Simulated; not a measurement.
Input of a run:

Contents of input.yaml:

```yaml
crystal:
  lattice:
    - [0.0, 2.223, 2.223]
    - [2.223, 0.0, 2.223]
    - [2.223, 2.223, 0.0]
  atoms:
    - { symbol: Ta, position: [0.0, 0.0, 0.0] }
    - { symbol: C, position: [0.5, 0.5, 0.5] }
kpoints:
  mp_grid: { grid: [10, 10, 10] }
scf:
  occupations: { method: fermi_dirac, width: 0.05 }
hamiltonian:
  xc: pbesol
  pseudopotentials: { kind: all_electron, lapw: { basis_error: 0.001 } }
output:
  forces: true
  stress: true
relax:
  f_tol: 0.02
  max_steps: 60
  cell: { p_target: 5 }
```

Potentials or basis: all-electron LAPW, scalar-relativistic.

Command:

```console
$ dft run input.yaml --threads 1 --pin off --max-ram 3072MiB --backend cpu --events-out ev --progress --plain --runs-dir out
```

Q: What does it give for the space group after relaxing (to 0.05 Å)?

A: Fm-3m (No. 225).

Q: Predict the relaxed cell.

A: a = 3.124 Å, b = 3.124 Å, c = 3.124 Å, α = 60.00°, β = 60.00°, γ = 60.00°.

Q: What does it give for the relaxed volume?

A: 10.78 Å³/atom.

Final structure:
```yaml
crystal:
  lattice:
    - [0.00000, 2.20877, 2.20877]
    - [2.20877, 0.00000, 2.20877]
    - [2.20877, 2.20877, 0.00000]
  atoms:
    - { symbol: Ta, position: [0.00000, 0.00000, 0.00000] }
    - { symbol: C, position: [0.50000, 0.50000, 0.50000] }
```

The run has no spin-orbit coupling, so splittings on Ta are missing.

Time and hardware: the PBEsol cell relaxation behind this (2 atoms in its input) took 56 s of wall time on one thread of Arm Neoverse N1, with a peak memory of 0.34 GiB. The host was shared, so the time is rough. The program was a development build.
